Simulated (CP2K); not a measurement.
# Zr2CN (R-3m) in CP2K: notebook

The runs below take Zr2CN through band structure, with PBEsol, LDA.

Program: CP2K 2026.2. These are calculated values, not measurements. Logs are shortened: lines on timing, memory, paths and dates and some standing lists are left out, and cuts for length are marked.

## (1) Starting point

Symmetry: R-3m, No. 166, trigonal system. The conventional cell has a = 3.290 Å, b = 3.290 Å, c = 16.118 Å, α = 90.00°, β = 90.00°, γ = 120.00°. Zr (site symmetry 3m) is surrounded by 3 C at 2.32 Å and 3 N at 2.34 Å. Around N (site symmetry -3m) lie 6 Zr at 2.34 Å. C (site symmetry -3m) is surrounded by 6 Zr at 2.32 Å.

The cell comes from a database or a generator and needn't be the stable form of this composition.

## (2) Band structure, PBEsol

zr2cn_bands.inp reads:

```
&GLOBAL
  PROJECT zr2cn_bands
  RUN_TYPE ENERGY_FORCE
  PRINT_LEVEL LOW
&END GLOBAL
&FORCE_EVAL
  METHOD QS
  STRESS_TENSOR ANALYTICAL
  &DFT
    BASIS_SET_FILE_NAME BASIS_MOLOPT_UZH
    POTENTIAL_FILE_NAME POTENTIAL_UZH
    &MGRID
      CUTOFF 450
      REL_CUTOFF 60
      NGRIDS 5
    &END MGRID
    &QS
      METHOD GPW
      EPS_DEFAULT 1.0E-9
    &END QS
    &KPOINTS
      SCHEME MONKHORST-PACK 9 9 9
      GAMMA_CENTERED T
      SYMMETRY T
      SYMMETRY_BACKEND SPGLIB
    &END KPOINTS
    &SCF
      SCF_GUESS ATOMIC
      EPS_SCF 1.0E-6
      MAX_SCF 100
      ADDED_MOS 20
      CHOLESKY OFF
      EPS_EIGVAL 1.0E-7
      &DIAGONALIZATION ON
        ALGORITHM STANDARD
      &END DIAGONALIZATION
      &MIXING ON
        METHOD BROYDEN_MIXING
        ALPHA 0.4
        BETA 1.5
        NBUFFER 8
      &END MIXING
      &SMEAR ON
        METHOD FERMI_DIRAC
        ELECTRONIC_TEMPERATURE 116.05
      &END SMEAR
    &END SCF
    &XC
      &XC_FUNCTIONAL
        &GGA_X_PBE_SOL
        &END GGA_X_PBE_SOL
        &GGA_C_PBE_SOL
        &END GGA_C_PBE_SOL
      &END XC_FUNCTIONAL
    &END XC
    &PRINT
      &KPOINTS ON
      &END KPOINTS
      &MULLIKEN ON
      &END MULLIKEN
      &MO ON
        ENERGIES T
        OCCUPATION_NUMBERS T
        &EACH
          QS_SCF 0
        &END EACH
        ADD_LAST NUMERIC
      &END MO
      &BAND_STRUCTURE
        FILE_NAME bands.bs
        ADDED_MOS 6
        &KPOINT_SET
          UNITS B_VECTOR
          NPOINTS 8
          SPECIAL_POINT GAMMA 0.00000000 0.00000000 0.00000000
          SPECIAL_POINT L 0.50000000 0.00000000 0.00000000
          SPECIAL_POINT B1 0.50000000 0.18749902 -0.18749902
        &END KPOINT_SET
        &KPOINT_SET
          UNITS B_VECTOR
          NPOINTS 8
          SPECIAL_POINT B 0.81250098 0.50000000 0.18749902
          SPECIAL_POINT Z 0.50000000 0.50000000 0.50000000
          SPECIAL_POINT GAMMA 0.00000000 0.00000000 0.00000000
          SPECIAL_POINT X 0.34374951 0.00000000 -0.34374951
        &END KPOINT_SET
        &KPOINT_SET
          UNITS B_VECTOR
          NPOINTS 8
          SPECIAL_POINT Q 0.65625049 0.34374951 0.00000000
          SPECIAL_POINT F 0.50000000 0.50000000 0.00000000
          SPECIAL_POINT P1 0.65625049 0.65625049 0.18749902
          SPECIAL_POINT Z 0.50000000 0.50000000 0.50000000
        &END KPOINT_SET
        &KPOINT_SET
          UNITS B_VECTOR
          NPOINTS 8
          SPECIAL_POINT L 0.50000000 0.00000000 0.00000000
          SPECIAL_POINT P 0.81250098 0.34374951 0.34374951
        &END KPOINT_SET
      &END BAND_STRUCTURE
    &END PRINT
  &END DFT
  &SUBSYS
    &CELL
      ABC 5.6985072757 5.6985072757 5.6985072757
      ALPHA_BETA_GAMMA 33.5565839583 33.5565839583 33.5565839590
      PERIODIC XYZ
    &END CELL
    &COORD
      SCALED
      Zr  0.2509327400 0.2509327400 0.2509327400
      Zr  0.7490672600 0.7490672600 0.7490672600
      N   0.5000000000 0.5000000000 0.5000000000
      C   0.0000000000 0.0000000000 0.0000000000
    &END COORD
    &KIND Zr
      BASIS_SET TZVP-MOLOPT-PBE-GTH-q12
      POTENTIAL GTH-PBE-q12
    &END KIND
    &KIND N
      BASIS_SET TZVP-MOLOPT-PBE-GTH-q5
      POTENTIAL GTH-PBE-q5
    &END KIND
    &KIND C
      BASIS_SET TZVP-MOLOPT-PBE-GTH-q4
      POTENTIAL GTH-PBE-q4
    &END KIND
    &PRINT
      &ATOMIC_COORDINATES ON
      &END ATOMIC_COORDINATES
      &CELL ON
      &END CELL
    &END PRINT
  &END SUBSYS
  &PRINT
    &FORCES ON
    &END FORCES
    &STRESS_TENSOR ON
    &END STRESS_TENSOR
  &END PRINT
&END FORCE_EVAL
```

Potentials or basis: POTENTIAL_UZH Zr GTH-PBE-q12, N GTH-PBE-q5, C GTH-PBE-q4; TZVP-MOLOPT-PBE-GTH basis.

Command:

```bash
$ OMP_NUM_THREADS=1 mpirun -n 3 cp2k.psmp -i zr2cn_bands.inp -o zr2cn_bands.out
```

zr2cn_bands.out:

```text

 CP2K| version string:                                       CP2K version 2026.2
 CP2K| Input file name                                           zr2cn_bands.inp

 GLOBAL| Force Environment number                                              1
 GLOBAL| Basis set file name                                    BASIS_MOLOPT_UZH
 GLOBAL| Potential file name                                       POTENTIAL_UZH
 GLOBAL| MM Potential file name                                     MM_POTENTIAL
 GLOBAL| Coordinate file name                                      __STD_INPUT__
 GLOBAL| Method name                                                        CP2K
 GLOBAL| Project name                                                zr2cn_bands
 GLOBAL| Run type                                                   ENERGY_FORCE
 GLOBAL| FFT library                                                       FFTW3
 GLOBAL| Diagonalization library                                       ScaLAPACK
 GLOBAL| Cholesky decomposition library                                ScaLAPACK
 GLOBAL| DGEMM library                                                      BLAS
 GLOBAL| Direct generalized diagonalization requested                          F
 GLOBAL| Matrix multiplication library                                 ScaLAPACK
 GLOBAL| Global print level                                                  LOW
 GLOBAL| Total number of message passing processes                             3
 GLOBAL| Number of threads for this process                                    1
 GLOBAL| CPU model name                                                  UNKNOWN

 CELL| Volume [angstrom^3]:                                            50.361578
 CELL| Vector a [angstrom]:       5.699     0.000     0.000   |a| =     5.698507
 CELL| Vector b [angstrom]:       4.749     3.150     0.000   |b| =     5.698507
 CELL| Vector c [angstrom]:       4.749     1.432     2.806   |c| =     5.698507
 CELL| Angle (b,c), alpha [degree]:                                    33.556584
 CELL| Angle (a,c), beta  [degree]:                                    33.556584
 CELL| Angle (a,b), gamma [degree]:                                    33.556584
 CELL| Numerically orthorhombic:                                              NO
 CELL| Periodicity                                                           XYZ

 CELL_REF| Volume [angstrom^3]:                                        50.361578
 CELL_REF| Vector a [angstrom     5.699     0.000     0.000   |a| =     5.698507
 CELL_REF| Vector b [angstrom     4.749     3.150     0.000   |b| =     5.698507
 CELL_REF| Vector c [angstrom     4.749     1.432     2.806   |c| =     5.698507
 CELL_REF| Angle (b,c), alpha [degree]:                                33.556584
 CELL_REF| Angle (a,c), beta  [degree]:                                33.556584
 CELL_REF| Angle (a,b), gamma [degree]:                                33.556584
 CELL_REF| Numerically orthorhombic:                                          NO
 CELL_REF| Periodicity                                                       XYZ

[... 8 lines left out ...]
 TOTAL NUMBERS AND MAXIMUM NUMBERS

  Total number of            - Atomic kinds:                                   3
                             - Atoms:                                          4
                             - Shell sets:                                     4
                             - Shells:                                        36
                             - Primitive Cartesian functions:                 24
                             - Cartesian basis functions:                    118
                             - Spherical basis functions:                    104

  Maximum angular momentum of- Orbital basis functions:                        3
                             - Local part of the GTH pseudopotential:          2
                             - Non-local part of the GTH pseudopotential:      4

 MODULE QUICKSTEP: ATOMIC COORDINATES IN ANGSTROM

   Atom Kind Element         X             Y             Z       Z(eff)     Mass
      1    1 Zr   40      3.813199      1.149696      0.704041  12.0000  91.2240
      2    1 Zr   40     11.382900      3.431995      2.101654  12.0000  91.2240
      3    2 N     7      7.598050      2.290846      1.402847   5.0000  14.0067
      4    3 C     6      0.000000      0.000000      0.000000   4.0000  12.0107

 SCF PARAMETERS         Density guess:                                    ATOMIC
                        --------------------------------------------------------
                        max_scf:                                             100
[... 7 lines left out ...]
                        --------------------------------------------------------
                        level_shift [a.u.]:                             0.000000
                        added MOs                                        20    0
[... 88 lines left out ...]
     9 Broy./Diag. 0.40E+00    7.6     0.00063567      -108.9729147020  9.98E-04
    10 Broy./Diag. 0.40E+00    7.6     0.00009402      -108.9720226315  8.92E-04
    11 Broy./Diag. 0.40E+00    7.5     0.00005105      -108.9716109288  4.12E-04
    12 Broy./Diag. 0.40E+00    7.7     0.00000697      -108.9714885264  1.22E-04
    13 Broy./Diag. 0.40E+00    7.5     0.00001532      -108.9715003673 -1.18E-05
    14 Broy./Diag. 0.40E+00    7.7     0.00000463      -108.9714862177  1.41E-05
    15 Broy./Diag. 0.40E+00    7.6     0.00001857      -108.9714841543  2.06E-06
    16 Broy./Diag. 0.40E+00    7.6     0.00000121      -108.9714831329  1.02E-06
    17 Broy./Diag. 0.40E+00    7.7     0.00002726      -108.9714831235  9.42E-09
    18 Broy./Diag. 0.40E+00    7.6     0.00002433      -108.9714833748 -2.51E-07
    19 Broy./Diag. 0.40E+00    7.7     0.00003299      -108.9714833666  8.21E-09
    20 Broy./Diag. 0.40E+00    7.7     0.00002946      -108.9714834681 -1.01E-07
    21 Broy./Diag. 0.40E+00    7.8     0.00001410      -108.9714835265 -5.84E-08
    22 Broy./Diag. 0.40E+00    7.8     0.00001037      -108.9714835399 -1.34E-08
    23 Broy./Diag. 0.40E+00    7.8     0.00000263      -108.9714835526 -1.27E-08
    24 Broy./Diag. 0.40E+00    7.9     0.00000087      -108.9714835708 -1.82E-08

  *** SCF run converged in    24 steps ***

  Electronic density on regular grids:        -32.9999999938        0.0000000062
  Core density on regular grids:               32.9999999765       -0.0000000235
  Total charge density on r-space grids:       -0.0000000174
  Total charge density g-space grids:          -0.0000000174

  Overlap energy of the core charge distribution:               0.00000000000474
  Self energy of the core charge distribution:               -208.51974667597017
  Core Hamiltonian energy:                                     49.16819632376943
  Hartree energy:                                              66.37223005298418
  Exchange-correlation energy:                                -15.99214095820179
  Electronic entropic energy:                                  -0.00002231336995
  Fermi energy:                                                 0.49158580256600

  Total energy:                                              -108.97148357078355
  Total energy (extrapolated to T->0):                       -108.97147241409857

 MO| EIGENVALUES AND OCCUPATION NUMBERS FOR K POINT 1
 MO|
 MO|  Index      Eigenvalue [a.u.]        Eigenvalue [eV]             Occupation
 MO|      1              -1.297123             -35.296513               2.000000
 MO|      2              -1.296257             -35.272937               2.000000
 MO|      3              -0.504057             -13.716084               2.000000
 MO|      4              -0.497364             -13.533966               2.000000
 MO|      5              -0.482384             -13.126327               2.000000
 MO|      6              -0.482384             -13.126327               2.000000
[... 595 lines left out ...]
 MO|     36               1.268274              34.511491               0.000000
 MO|     37               1.336075              36.356444               0.000000
 MO| Sum:                                                              34.000000
 MO| E(Fermi):            0.491586 a.u.         13.376730 eV
 MO| Band gap:            0.143981 a.u.          3.917914 eV

 [... the levels of further k-points ...]

 !-----------------------------------------------------------------------------!
                     Mulliken Population Analysis

 #  Atom  Element  Kind  Atomic population                           Net charge
       1     Zr       1         11.117913                              0.882087
       2     Zr       1         11.117839                              0.882161
       3     N        2          6.626646                             -1.626646
       4     C        3          4.137602                             -0.137602
 # Total charge                             33.000000                 -0.000000

 !-----------------------------------------------------------------------------!

 KPOINTS| Band Structure Calculation
 KPOINTS| Number of k-point sets                                               4
 KPOINTS| Number of added MOs/bands                                            6
 KPOINTS| Number of k-points in set    1                                      17
 KPOINTS| In units of b-vector [2pi/Bohr]
 KPOINTS| Special point     1       GAMMA     0.000000     0.000000     0.000000
 KPOINTS| Special point     2           L     0.500000     0.000000     0.000000
 KPOINTS| Special point     3          B1     0.500000     0.187499    -0.187499
 KPOINTS| Number of k-points in set    2                                      25
 KPOINTS| In units of b-vector [2pi/Bohr]
 KPOINTS| Special point     1           B     0.812501     0.500000     0.187499
 KPOINTS| Special point     2           Z     0.500000     0.500000     0.500000
 KPOINTS| Special point     3       GAMMA     0.000000     0.000000     0.000000
 KPOINTS| Special point     4           X     0.343750     0.000000    -0.343750
 KPOINTS| Number of k-points in set    3                                      25
 KPOINTS| In units of b-vector [2pi/Bohr]
 KPOINTS| Special point     1           Q     0.656250     0.343750     0.000000
 KPOINTS| Special point     2           F     0.500000     0.500000     0.000000
 KPOINTS| Special point     3          P1     0.656250     0.656250     0.187499
 KPOINTS| Special point     4           Z     0.500000     0.500000     0.500000
 KPOINTS| Number of k-points in set    4                                       9
 KPOINTS| In units of b-vector [2pi/Bohr]
 KPOINTS| Special point     1           L     0.500000     0.000000     0.000000
 KPOINTS| Special point     2           P     0.812501     0.343750     0.343750

 ENERGY| Total FORCE_EVAL ( QS ) energy [hartree]           -108.971483598898487

 FORCES| Atomic forces [hartree/bohr]
 FORCES|   Atom     x               y               z               |f|
 FORCES|      1 -2.40288389E-03 -7.24407948E-04 -4.43653593E-04   2.54861656E-03
 FORCES|      2  2.40361300E-03  7.24760749E-04  4.43751243E-04   2.54942126E-03
 FORCES|      3 -1.24716480E-07 -5.75142956E-08 -3.41159155E-08   1.41513216E-07
 FORCES|      4  1.98822537E-05  9.14979250E-06  2.67166755E-06   2.20490481E-05
 FORCES| Sum     2.04866463E-05  9.44507908E-06  2.73520219E-06
 FORCES| Total atomic force                                       2.27242937E-05

 STRESS| Analytical stress tensor [bar]
 STRESS|                        x                   y                   z
 STRESS|      x       -2.49135548409E+04   1.53185434161E+03   9.37879803994E+02
 STRESS|      y        1.53185434161E+03  -2.95324066743E+04   2.82914304237E+02
 STRESS|      z        9.37879803994E+02   2.82914304237E+02  -2.98211538434E+04
 STRESS| 1/3 Trace                                            -2.80890384529E+04
 STRESS| Determinant                                          -2.18423677204E+13

 STRESS| Eigenvectors and eigenvalues of the analytical stress tensor [bar]
 STRESS|                        1                   2                   3
 STRESS| Eigenvalues  -2.99944141718E+04  -2.99941487214E+04  -2.42785524654E+04
 STRESS|      x           0.068248312956     -0.326254328685      0.942815083032
 STRESS|      y          -0.675741703481      0.680121763112      0.284266666209
 STRESS|      z           0.733972286912      0.656500190674      0.174046492897
```

It took 3.4 min on 3 MPI ranks of Arm Neoverse V2, shared host.

What came out:

```yaml
Free_energy: -2965.2649 eV
Pressure: -2.8 GPa
Largest_force: 0.131 eV/Å
Band_gap_on_the_k_mesh: none (metal or under the smearing width)
Mulliken_charges: Zr +0.88; N -1.63; C -0.14 e
```

Forces on the atoms (eV/Å):
```
Zr  -0.124 -0.037 -0.023
Zr   0.124  0.037  0.023
N    0.000  0.000  0.000
C    0.001  0.000  0.000
```

Stress tensor (GPa, compression positive):
```
-2.49  0.15  0.09
 0.15 -2.95  0.03
 0.09  0.03 -2.98
```

Levels at the corners of the path, in eV from the Fermi level:
```tsv
point	band 13	band 14	band 15	band 16	band 17	band 18	band 19	band 20
Γ	-4.62	-1.07	-0.87	-0.87	0.15	0.15	0.15	2.07
L	-4.32	-4.04	-3.28	-2.57	-0.04	0.69	4.07	4.28
B1	-4.29	-3.52	-3.49	-2.97	1.00	1.46	3.22	3.49
B	-4.29	-3.52	-3.49	-2.97	1.00	1.46	3.22	3.49
Z	-3.99	-3.99	-2.67	-2.67	1.28	1.55	1.55	1.55
Γ	-4.62	-1.07	-0.87	-0.87	0.15	0.15	0.15	2.07
X	-4.31	-3.58	-3.41	-2.99	1.02	2.13	2.40	3.79
Q	-4.31	-3.58	-3.41	-2.99	1.02	2.13	2.40	3.79
F	-4.66	-3.09	-2.89	-1.60	-1.45	3.75	3.75	3.86
P1	-4.56	-3.34	-2.93	-1.63	-1.49	3.10	3.72	4.01
Z	-3.99	-3.99	-2.67	-2.67	1.28	1.55	1.55	1.55
L	-4.32	-4.04	-3.28	-2.57	-0.04	0.69	4.07	4.28
P	-4.56	-3.34	-2.93	-1.63	-1.49	3.10	3.72	4.01
```

Caveat: Mulliken charges move with the basis; the potentials were made for another functional, which shifts forces and pressure; the basis of atomic orbitals isn't converged, which shifts pressures, moduli and gaps.

[end of part 1 of 2]
